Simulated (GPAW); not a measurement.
# Ti (P6_3/mmc) in GPAW: a series of runs

Aim: see how the results for Ti move with the level of theory and the settings. Levels: BLYP+D3(BJ), BLYP+D4. Tasks: relaxation of cell and atoms.

Program: GPAW 26.7.0. These are calculated values, not measurements. Logs are shortened: lines on timing, memory, paths and dates and some standing lists are left out, and cuts for length are marked. The log counts tension as positive stress, the text compression.

### Step 1. Starting point

It takes space group P6_3/mmc (No. 194, hexagonal). Conventional cell: a = 2.950 Å, b = 2.950 Å, c = 4.680 Å, α = 90.00°, β = 90.00°, γ = 120.00°. Ti (site symmetry -6m2) has 12 Ti at 2.89 to 2.95 Å as nearest neighbours.

### Step 2. Relaxation of cell and atoms, BLYP+D3(BJ)

run.py

```python
from ase.calculators.mixing import SumCalculator
from ase.filters import FrechetCellFilter
from ase.io import read, write
from ase.optimize import LBFGS
from dftd3.ase import DFTD3
from gpaw import GPAW, PW, setup_paths

setup_paths.insert(0, '.')

atoms = read('POSCAR')

calc = GPAW(mode=PW(600),
            xc='BLYP',
            kpts={'size': (10, 10, 6), 'gamma': True},
            occupations={'name': 'fermi-dirac', 'width': 0.05},
            nbands=24,
            convergence={'density': 1e-05, 'forces': 0.0001},
            eigensolver='davidson',
            maxiter=150,
            txt='gpaw.txt')
atoms.calc = SumCalculator([calc, DFTD3(method='blyp', damping='d3bj')])
opt = LBFGS(FrechetCellFilter(atoms), trajectory='relax.traj', logfile='-')
done = opt.run(fmax=0.02, steps=60)
calc.write('gs.gpw')
write('result.traj', atoms)
print('Converged:', done)
print('Cell:', atoms.cell.cellpar().round(4))
print('Volume:', round(atoms.get_volume(), 4))
print(atoms.get_scaled_positions().round(5))
```

POSCAR

```
Ti
1.0
    2.9500000000      0.0000000000      0.0000000000
   -1.4750000000      2.5547749412      0.0000000000
    0.0000000000      0.0000000000      4.6800000000
Ti
2
Direct
    0.6666666667      0.3333333333      0.7500000000
    0.3333333333      0.6666666667      0.2500000000
```

Potentials or basis: PAW data sets generated in the run's folder for this functional, pw.

Run with:

```console
$ gpaw-setup -f BLYP Ti
$ OMP_NUM_THREADS=1 python run.py
```

gpaw.txt:

```text
__  _  _
 | _ |_)|_||  |
 |__||  | ||/\| - 26.7.0

Input parameters:
  mode=PW(ecut=600.0),
  convergence={'density': 1e-05, 'forces': 0.0001},
  eigensolver=Davidson(niter=2),
  kpts=MonkhorstPack(size=(10, 10, 6), gamma=True),
  maxiter=150,
  nbands=24,
  occupations=Occupations(name='fermi-dirac', width=0.05),
  xc=XC(name='BLYP')

Diagonalizing LCAO Hamiltonian
Converting LCAO to pw mode

          Ti

        Ti

Atoms  # Å, Bohr magnetons
|   | symbol |         x |        y |        z |    initial magnetic moments |
|---|--------|-----------|----------|----------|-----------------------------|
| 0 |     Ti |  1.475000 | 0.851592 | 3.510000 | ( 0.0000,  0.0000,  0.0000) |
| 1 |     Ti | -0.000000 | 1.703183 | 1.170000 | ( 0.0000,  0.0000,  0.0000) |

Unit cell  # Å
| periodic |         x |        y |        z |  lengths |     angles |
|----------|-----------|----------|----------|----------|------------|
|      yes |  2.950000 | 0.000000 | 0.000000 | 2.950000 |  90.000000 |
|      yes | -1.475000 | 2.554775 | 0.000000 | 2.950000 |  90.000000 |
|      yes |  0.000000 | 0.000000 | 4.680000 | 4.680000 | 120.000000 |

Number of symmetries: 12
Symmetry operations  # r_c * U_cc + t_c -> r_c
|    | kind |            matrix            |
|----|------|------------------------------|
|  0 |  σ   |  1, 1, 0,  0,-1, 0,  0, 0, 1 |
|  1 |  S6  |  1, 1, 0, -1, 0, 0,  0, 0,-1 |
|  2 |  E   |  1, 0, 0,  0, 1, 0,  0, 0, 1 |
|  3 |  C2  |  1, 0, 0, -1,-1, 0,  0, 0,-1 |
|  4 |  C2  |  0, 1, 0,  1, 0, 0,  0, 0,-1 |
|  5 |  C3  |  0, 1, 0, -1,-1, 0,  0, 0, 1 |
|  6 |  S6  |  0,-1, 0,  1, 1, 0,  0, 0,-1 |
|  7 |  σ   |  0,-1, 0, -1, 0, 0,  0, 0, 1 |
|  8 |  σ   | -1, 0, 0,  1, 1, 0,  0, 0, 1 |
|  9 |  i   | -1, 0, 0,  0,-1, 0,  0, 0,-1 |
| 10 |  C3  | -1,-1, 0,  1, 0, 0,  0, 0, 1 |
| 11 |  C2  | -1,-1, 0,  0, 1, 0,  0, 0,-1 |
[... 99 lines left out ...]
xc functional:
  name: BLYP with 2 nearest neighbor stencil

convergence criteria:
- Maximum integral of absolute [dens]ity change: 1e-05 electrons / valence electron
- Maximum change in the atomic [forces] across last 2 cycles: 0.0001 eV/Ang OR
Maximum error relative to the maximum force is below inf
- Maximum [total energy] change in last 3 cyles: 0.0005 eV / valence electron
- Maximum integral of absolute [eigenst]ate change: 4e-08 eV^2 / valence electron
maximum number of iterations: 150

SCF iterations
|iter     | |      energy | eigst |  dens |force |
|---------|-|-------------|-------|-------|------|
|iter:   1| |  -11.436603 | -0.08 |       |      |
|iter:   2| |  -11.386961 | -1.88 | -1.34 |      |
|iter:   3| |  -11.281747 | -1.15 | -1.37 |      |
|iter:   4| |  -11.200744 | -2.40 | -1.69 |      |
|iter:   5| |  -11.204076 | -2.77 | -2.14 |      |
|iter:   6| |  -11.204201c| -4.18 | -3.18 |      |
|iter:   7| |  -11.204234c| -5.42 | -3.52 |      |
|iter:   8| |  -11.204237c| -6.26 | -3.95 |      |
|iter:   9| |  -11.204238c| -6.83 | -4.33 |      |
|iter:  10| |  -11.204237c| -8.65c| -4.97 |      |
|iter:  11| |  -11.204237c| -9.51c| -5.51c|      |
|iter:  12| |  -11.204237c|-11.19c| -6.26c|-4.81c|

Converged in 12 steps
Energy contributions relative to reference atoms: (reference = -46462.645322)

Energy contributions:
  Kinetic:          12.736771
  Coulomb:         -11.922324
  Zero:             -0.059512
  External:          0.000000
  Xc:              -11.948960
  Entropy:          -0.020426
  Spinorbit:         0.000000
  ----------------------------
  Free energy:     -11.214450
  Extrapolated:    -11.204237
[... 9 lines left out ...]
|          2 |       -24.599 |     2.000 |
|          3 |       -23.981 |     2.000 |
|          4 |       -23.981 |     2.000 |
|          5 |       -23.923 |     2.000 |
|          6 |       -23.885 |     2.000 |
|          7 |       -23.885 |     2.000 |
[... 8 lines left out ...]
|         16 |        10.374 |     0.000 |
|         17 |        10.374 |     0.000 |
|        ... |               |           |
|         23 |        26.248 |     0.000 |

No gap
No difference between direct/indirect transitions

Stress tensor  # eV/Ang^3
|         x |         y |        z |
|-----------|-----------|----------|
| -0.003448 |  0.000000 | 0.000000 |
|  0.000000 | -0.003448 | 0.000000 |
|  0.000000 |  0.000000 | 0.000681 |

Forces  # eV/Ang
|       x |        y |        z |
|---------|----------|----------|
| 0.00000 |  0.00000 |  0.00003 |  # Ti   0
| 0.00000 | -0.00000 | -0.00003 |  # Ti   1

Interpolating wave functions to new cell

          Ti

        Ti

Atoms  # Å, Bohr magnetons
|   | symbol |         x |        y |        z |    initial magnetic moments |
|---|--------|-----------|----------|----------|-----------------------------|
| 0 |     Ti |  1.460256 | 0.843079 | 3.472970 | ( 0.0000,  0.0000,  0.0000) |
| 1 |     Ti | -0.000000 | 1.686158 | 1.157656 | ( 0.0000,  0.0000,  0.0000) |

Unit cell  # Å
| periodic |         x |         y |         z |  lengths |     angles |
|----------|-----------|-----------|-----------|----------|------------|
|      yes |  2.920511 | -0.000000 |  0.000000 | 2.920511 |  90.000000 |
|      yes | -1.460256 |  2.529237 | -0.000000 | 2.920511 |  90.000000 |
|      yes |  0.000000 | -0.000000 |  4.630626 | 4.630626 | 120.000000 |
[... 184 lines left out ...]
No gap
No difference between direct/indirect transitions

Stress tensor  # eV/Ang^3
|         x |         y |         z |
|-----------|-----------|-----------|
| -0.025281 | -0.000000 | -0.000000 |
| -0.000000 | -0.025281 |  0.000000 |
| -0.000000 |  0.000000 | -0.021433 |

Forces  # eV/Ang
|        x |        y |        z |
|----------|----------|----------|
| -0.00000 |  0.00000 |  0.00003 |  # Ti   0
|  0.00000 | -0.00000 | -0.00003 |  # Ti   1

Interpolating wave functions to new cell

          Ti

        Ti

Atoms  # Å, Bohr magnetons
|   | symbol |         x |        y |        z |    initial magnetic moments |
|---|--------|-----------|----------|----------|-----------------------------|
| 0 |     Ti |  1.410875 | 0.814569 | 3.347958 | ( 0.0000,  0.0000,  0.0000) |
| 1 |     Ti | -0.000000 | 1.629139 | 1.115983 | ( 0.0000,  0.0000,  0.0000) |

Unit cell  # Å
| periodic |         x |         y |         z |  lengths |     angles |
|----------|-----------|-----------|-----------|----------|------------|
|      yes |  2.821751 | -0.000000 |  0.000000 | 2.821751 |  90.000000 |
|      yes | -1.410875 |  2.443708 | -0.000000 | 2.821751 |  90.000000 |
|      yes |  0.000000 |  0.000000 |  4.463941 | 4.463941 | 120.000000 |
[... 127 lines left out ...]
SCF iterations
|iter     | |      energy | eigst |  dens |force |
|---------|-|-------------|-------|-------|------|
|iter:   1| |  -11.499674 |       |       |      |
|iter:   2| |  -11.369567 | -2.07 | -1.24 |      |
|iter:   3| |  -10.970844 | -1.05 | -1.28 |      |
|iter:   4| |  -10.925603 | -2.60 | -1.86 |      |
|iter:   5| |  -10.932198 | -2.91 | -2.37 |      |
|iter:   6| |  -10.932251c| -4.83 | -3.14 |      |
|iter:   7| |  -10.932270c| -5.55 | -3.47 |      |
|iter:   8| |  -10.932268c| -6.62 | -4.07 |      |
|iter:   9| |  -10.932268c| -7.71c| -4.68 |      |
|iter:  10| |  -10.932268c| -8.95c| -5.24c|      |
|iter:  11| |  -10.932268c| -9.96c| -6.11c|-4.28c|

Converged in 11 steps
Energy contributions relative to reference atoms: (reference = -46462.645322)

Energy contributions:
  Kinetic:          24.739753
  Coulomb:         -20.502444
  Zero:             -0.104168
  External:          0.000000
  Xc:              -15.057345
  Entropy:          -0.016127
  Spinorbit:         0.000000
  ----------------------------
  Free energy:     -10.940332
  Extrapolated:    -10.932268

dipole moment: (0.000000, 0.000000, 0.000000)  # |e|*Ang

Fermi level: 10.387
Eigenvalues  # (at kpt = [0.000, 0.000, 0.000])
| band index |      eig [eV] | occ [0-2] |
|------------|---------------|-----------|
|          0 |       -46.149 |     2.000 |
|        ... |               |           |
|          2 |       -23.013 |     2.000 |
|          3 |       -22.083 |     2.000 |
|          4 |       -22.083 |     2.000 |
|          5 |       -21.968 |     2.000 |
|          6 |       -21.937 |     2.000 |
|          7 |       -21.937 |     2.000 |
[... 13 lines left out ...]
No gap
No difference between direct/indirect transitions

Stress tensor  # eV/Ang^3
|         x |         y |         z |
|-----------|-----------|-----------|
| -0.119170 | -0.000000 |  0.000000 |
| -0.000000 | -0.119170 |  0.000000 |
|  0.000000 |  0.000000 | -0.120256 |

Forces  # eV/Ang
|        x |        y |        z |
|----------|----------|----------|
| -0.00000 |  0.00000 | -0.00001 |  # Ti   0
|  0.00000 | -0.00000 |  0.00001 |  # Ti   1

Interpolating wave functions to new cell

          Ti

        Ti

Atoms  # Å, Bohr magnetons
|   | symbol |         x |        y |        z |    initial magnetic moments |
|---|--------|-----------|----------|----------|-----------------------------|
| 0 |     Ti |  1.416256 | 0.817676 | 3.361617 | ( 0.0000,  0.0000,  0.0000) |
| 1 |     Ti | -0.000000 | 1.635352 | 1.120537 | ( 0.0000,  0.0000,  0.0000) |

Unit cell  # Å
| periodic |         x |         y |         z |  lengths |     angles |
|----------|-----------|-----------|-----------|----------|------------|
|      yes |  2.832513 | -0.000000 |  0.000000 | 2.832513 |  90.000000 |
|      yes | -1.416256 |  2.453028 | -0.000000 | 2.832513 |  90.000000 |
|      yes |  0.000000 |  0.000000 |  4.482154 | 4.482154 | 120.000000 |
[... 183 lines left out ...]
No gap
No difference between direct/indirect transitions

Stress tensor  # eV/Ang^3
|         x |         y |         z |
|-----------|-----------|-----------|
| -0.107224 | -0.000000 | -0.000000 |
| -0.000000 | -0.107224 |  0.000000 |
|  0.000000 |  0.000000 | -0.107379 |

Forces  # eV/Ang
|       x |        y |        z |
|---------|----------|----------|
| 0.00000 |  0.00000 | -0.00000 |  # Ti   0
| 0.00000 | -0.00000 |  0.00000 |  # Ti   1

# Writing to gs.gpw (mode='')
```

It took 2.2 min on 1 thread of Arm Neoverse V1, shared host; peak memory 0.25 GiB.

What came out:

```yaml
Free_energy: -14.1754 eV
Relaxed_volume: 15.57 Å³/atom
Relaxed_cell: a = 2.833 Å, b = 2.833 Å, c = 4.482 Å, α = 90.00°, β = 90.00°, γ = 120.00°
Space_group_after_relaxing_to_0.05_Å: P6_3/mmc (No. 194)
Energy_gained_by_relaxing: 81.9 meV/atom
Ionic_steps: 4
Pressure_after_relaxing: -0.1 GPa
Band_gap_on_the_k_mesh: none (metal or under the smearing width)
Dispersion_energy_per_atom: -1.596 eV
```

Step by step:
| step | energy change (eV) | largest force (eV/Å) | pressure (GPa) | volume (Å³) |
| --- | --- | --- | --- | --- |
| 1 | 0.0000 | 0.0000 | -13.02 | 35.27 |
| 2 | -0.0727 | 0.0000 | -10.39 | 34.20 |
| 3 | -0.1596 | 0.0000 | 1.44 | 30.78 |
| 4 | -0.1638 | 0.0000 | -0.11 | 31.14 |

Final structure:
```
Ti
1.0
     2.83251    0.00000    0.00000
    -1.41626    2.45303    0.00000
     0.00000    0.00000    4.48215
Ti
2
Direct
  0.66667 0.33333 0.75000
  0.33333 0.66667 0.25000
```

Caveat: the real-space grid changes only in steps as the cell moves; the volume moved by -12 % from the deposited cell, more than functionals usually miss; pairwise dispersion overbinds metals, which lowers pressure and volume.

### Step 3. Relaxation of cell and atoms, BLYP+D4

run.py

```python
from ase import Atoms
from ase.calculators.mixing import SumCalculator
from ase.filters import FrechetCellFilter
from ase.io import write
from ase.optimize import FIRE
from dftd4.ase import DFTD4
from gpaw import GPAW, PW, setup_paths

setup_paths.insert(0, '.')

atoms = Atoms(['Ti', 'Ti'],
              cell=[[2.95, 0.0, 0.0],
                    [-1.475, 2.5547749412, 0.0],
                    [0.0, 0.0, 4.68]],
              scaled_positions=[[0.6666666667, 0.3333333333, 0.75],
                                [0.3333333333, 0.6666666667, 0.25]],
              pbc=True)

calc = GPAW(mode=PW(600),
            xc='BLYP',
            kpts={'size': (10, 10, 6), 'gamma': True},
            occupations={'name': 'fermi-dirac', 'width': 0.05},
            nbands=24,
            convergence={'density': 1e-05, 'forces': 0.0001},
            eigensolver='davidson',
            maxiter=150,
            txt='gpaw.txt')
atoms.calc = SumCalculator([calc, DFTD4(method='blyp')])
opt = FIRE(FrechetCellFilter(atoms), trajectory='relax.traj', logfile='-')
done = opt.run(fmax=0.02, steps=100)
calc.write('gs.gpw')
write('result.traj', atoms)
print('Converged:', done)
print('Cell:', atoms.cell.cellpar().round(4))
print('Volume:', round(atoms.get_volume(), 4))
print(atoms.get_scaled_positions().round(5))
```

Potentials or basis: PAW data sets generated in the run's folder for this functional, pw.

Run with:

```console
$ gpaw-setup -f BLYP Ti
$ OMP_NUM_THREADS=1 python run.py
```

gpaw.txt:

```text
__  _  _
 | _ |_)|_||  |
 |__||  | ||/\| - 26.7.0

Input parameters:
  mode=PW(ecut=600.0),
  convergence={'density': 1e-05, 'forces': 0.0001},
  eigensolver=Davidson(niter=2),
  kpts=MonkhorstPack(size=(10, 10, 6), gamma=True),
  maxiter=150,
  nbands=24,
  occupations=Occupations(name='fermi-dirac', width=0.05),
  xc=XC(name='BLYP')

Diagonalizing LCAO Hamiltonian
Converting LCAO to pw mode

          Ti

        Ti

Atoms  # Å, Bohr magnetons
|   | symbol |         x |        y |        z |    initial magnetic moments |
|---|--------|-----------|----------|----------|-----------------------------|
| 0 |     Ti |  1.475000 | 0.851592 | 3.510000 | ( 0.0000,  0.0000,  0.0000) |
| 1 |     Ti | -0.000000 | 1.703183 | 1.170000 | ( 0.0000,  0.0000,  0.0000) |

Unit cell  # Å
| periodic |         x |        y |        z |  lengths |     angles |
|----------|-----------|----------|----------|----------|------------|
|      yes |  2.950000 | 0.000000 | 0.000000 | 2.950000 |  90.000000 |
|      yes | -1.475000 | 2.554775 | 0.000000 | 2.950000 |  90.000000 |
|      yes |  0.000000 | 0.000000 | 4.680000 | 4.680000 | 120.000000 |

Number of symmetries: 12
Symmetry operations  # r_c * U_cc + t_c -> r_c
|    | kind |            matrix            |
|----|------|------------------------------|
|  0 |  σ   |  1, 1, 0,  0,-1, 0,  0, 0, 1 |
|  1 |  S6  |  1, 1, 0, -1, 0, 0,  0, 0,-1 |
|  2 |  E   |  1, 0, 0,  0, 1, 0,  0, 0, 1 |
|  3 |  C2  |  1, 0, 0, -1,-1, 0,  0, 0,-1 |
[... 132 lines left out ...]
|iter:  12| |  -11.204237c|-11.19c| -6.26c|-4.81c|
[... 204 lines left out ...]
SCF iterations
|iter     | |      energy | eigst |  dens |force |
|---------|-|-------------|-------|-------|------|
|iter:   1| |  -11.204268 |       |       |      |
|iter:   2| |  -11.203873 | -4.56 | -2.51 |      |
|iter:   3| |  -11.202740c| -3.69 | -2.55 |      |
|iter:   4| |  -11.202648c| -5.25 | -3.15 |      |
|iter:   5| |  -11.202667c| -5.48 | -3.66 |      |
|iter:   6| |  -11.202666c| -7.29 | -4.38 |      |
|iter:   7| |  -11.202665c| -7.97c| -4.75 |      |
|iter:   8| |  -11.202665c| -8.89c| -5.13c|      |
|iter:   9| |  -11.202665c| -9.67c| -5.60c|-4.44c|

Converged in 9 steps
Energy contributions relative to reference atoms: (reference = -46462.645322)

Energy contributions:
  Kinetic:          13.148662
  Coulomb:         -12.223500
  Zero:             -0.060593
  External:          0.000000
  Xc:              -12.057092
  Entropy:          -0.020286
  Spinorbit:         0.000000
  ----------------------------
  Free energy:     -11.212809
  Extrapolated:    -11.202665
[... 1054 lines left out ...]
SCF iterations
|iter     | |      energy | eigst |  dens |force |
|---------|-|-------------|-------|-------|------|
|iter:   1| |  -11.178259 |       |       |      |
|iter:   2| |  -11.178251 | -5.48 | -3.30 |      |
|iter:   3| |  -11.178233c| -5.24 | -3.34 |      |
|iter:   4| |  -11.178229c| -6.78 | -3.94 |      |
|iter:   5| |  -11.178229c| -7.06 | -4.43 |      |
|iter:   6| |  -11.178229c| -8.83c| -5.16c|      |
|iter:   7| |  -11.178229c| -9.51c| -5.53c|-4.16c|

Converged in 7 steps
Energy contributions relative to reference atoms: (reference = -46462.645322)

Energy contributions:
  Kinetic:          15.818749
  Coulomb:         -14.165005
  Zero:             -0.069308
  External:          0.000000
  Xc:              -12.753073
  Entropy:          -0.019184
  Spinorbit:         0.000000
  ----------------------------
  Free energy:     -11.187821
  Extrapolated:    -11.178229
[... 1115 lines left out ...]
Stress tensor  # eV/Ang^3
|         x |         y |         z |
|-----------|-----------|-----------|
| -0.022920 | -0.000000 |  0.000000 |
| -0.000000 | -0.022920 |  0.000000 |
|  0.000000 |  0.000000 | -0.021814 |

Forces  # eV/Ang
|        x |       y |        z |
|----------|---------|----------|
| -0.00000 | 0.00000 |  0.00000 |  # Ti   0
|  0.00000 | 0.00000 | -0.00000 |  # Ti   1

# Writing to gs.gpw (mode='')
```

It took 6.3 min on 1 thread of Arm Neoverse V1, shared host; peak memory 0.38 GiB.

Results:

- Free energy: -11.9598 eV
- Relaxed volume: 17.14 Å³/atom
- Relaxed cell: a = 2.927 Å, b = 2.927 Å, c = 4.620 Å, α = 90.00°, β = 90.00°, γ = 120.00°
- Space group after relaxing (to 0.05 Å): P6_3/mmc (No. 194)
- Energy gained by relaxing: 2.7 meV/atom
- Ionic steps: 12
- Pressure after relaxing: 0.0 GPa
- Band gap on the k mesh: none (metal or under the smearing width)
- Dispersion energy per atom: -0.381 eV

Step by step:
| step | energy change (eV) | largest force (eV/Å) | pressure (GPa) | volume (Å³) |
| --- | --- | --- | --- | --- |
| 1 | 0.0000 | 0.0000 | -3.10 | 35.27 |
| 2 | -0.0023 | 0.0000 | -2.58 | 35.09 |
| 3 | -0.0050 | 0.0000 | -1.60 | 34.76 |
| 4 | -0.0054 | 0.0000 | -0.29 | 34.35 |
| 5 | -0.0023 | 0.0000 | 1.10 | 33.94 |
| 6 | -0.0025 | 0.0000 | 1.05 | 33.95 |
| 7 | -0.0028 | 0.0001 | 0.95 | 33.98 |
| 8 | -0.0033 | 0.0000 | 0.81 | 34.02 |
| 9 | -0.0038 | 0.0000 | 0.63 | 34.07 |
| 10 | -0.0044 | 0.0000 | 0.42 | 34.14 |
| 11 | -0.0049 | 0.0000 | 0.20 | 34.20 |
| 12 | -0.0053 | 0.0000 | -0.03 | 34.27 |

Final structure:
```xyz
2
Lattice="2.9268 0.0000 0.0000 -1.4634 2.5347 0.0000 0.0000 0.0000 4.6198" Properties=species:S:1:pos:R:3 pbc="T T T"
Ti    1.4634    0.8449    3.4649
Ti    0.0000    1.6898    1.1550
```

Caveat: the real-space grid changes only in steps as the cell moves; pairwise dispersion overbinds metals, which lowers pressure and volume.
